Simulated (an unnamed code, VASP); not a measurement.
**One calculation of TePt, two programs**

INCAR

```
SYSTEM = TePt
ALGO = Normal ; EDIFF = 1E-6
ENCUT = 520 ; GGA = PS
ISIF = 2 ; ISMEAR = 0
LASPH = .TRUE. ; LCHARG = .FALSE.
LREAL = .FALSE. ; LWAVE = .FALSE.
NBANDS = 24 ; NELM = 60
PREC = Accurate ; SIGMA = 0.02
```

File KPOINTS:

```
k-points
0
G
  7 7 5
  0 0 0
```

POSCAR

```
TePt
4.2629
    0.999995270450      0.000000000000      0.000000000000
   -0.499997635225      0.866021307866      0.000000000000
    0.000000000000      0.000000000000      1.328150085622
Pt Te
2 2
Direct
    0.0000000000      0.0000000000      0.0000000000
    0.0000000000      0.0000000000      0.5000000000
    0.3333333333      0.6666666667      0.2500000000
    0.6666666667      0.3333333333      0.7500000000
```

The input input.yaml:

```yaml
crystal:
  lattice:
    - [4.2628798384, 0.0, 0.0]
    - [-2.1314399192, 3.6917622333, 0.0]
    - [0.0, 0.0, 5.661771]
  atoms:
    - { symbol: Pt, position: [0.0, 0.0, 0.0] }
    - { symbol: Pt, position: [0.0, 0.0, 0.5] }
    - { symbol: Te, position: [0.3333333333, 0.6666666667, 0.25] }
    - { symbol: Te, position: [0.6666666667, 0.3333333333, 0.75] }
hamiltonian:
  xc: pbesol
  pseudopotentials: { kind: paw }
kpoints:
  mp_grid: { grid: [7, 7, 5] }
scf:
  occupations: { method: gaussian, width: 0.02 }
output:
  forces: true
  stress: true
  eigenvalues: true
```

Measurements of this composition are mostly on another form, of space group No. 166.

Alike in both runs: task single point; functional PBEsol; k mesh 7 × 7 × 5; occupations gaussian, width 0.02 eV; no spin polarisation.

```csv
,VASP,unnamed code
version,VASP 6.6.1,unnamed code
potentials or method,"VASP PAW PBE potentials, release 54 (Pt, Te)",unnamed-code PAW
plane-wave cutoff (eV),520,420
valence electrons in the cell,32,68
```

The unnamed code gave:

* gap on the k mesh at the Fermi level (eV): none
* pressure (GPa): -5.0
* largest component of the traceless stress (GPa): 1.21

Q: Which values does VASP return?

A: gap on the k mesh at the Fermi level (eV): none; pressure (GPa): -5.1; largest component of the traceless stress (GPa): 1.22.

A gap of «none» marks a metal or a gap that the smearing closes. With one functional, cell and mesh, what is left measures potentials, basis and numerics. The two sets of potentials don't hold the same shells in valence.

Caveats: the PAW data sets were made with another functional, which shifts forces and pressure a little (VASP); the PAW data sets come from PBE, with cores solved anew for the run's functional, which leaves a small shift of forces and pressure (unnamed code). The runs have no spin-orbit coupling, so splittings on Pt, Te are missing.

Time and hardware:

- unnamed code: 4.2 s of wall time on 1 thread of an Intel Xeon at 2.3 GHz, started by `dft run input.yaml --threads 1 --pin off --max-ram 3584MiB --backend cpu --events-out ev --progress --plain --runs-dir out`.

Each time is that of a single run on a shared host, so it is rough. A run may also have computed things that aren't shown. The unnamed code was a development build. These times show the scale of the cost.
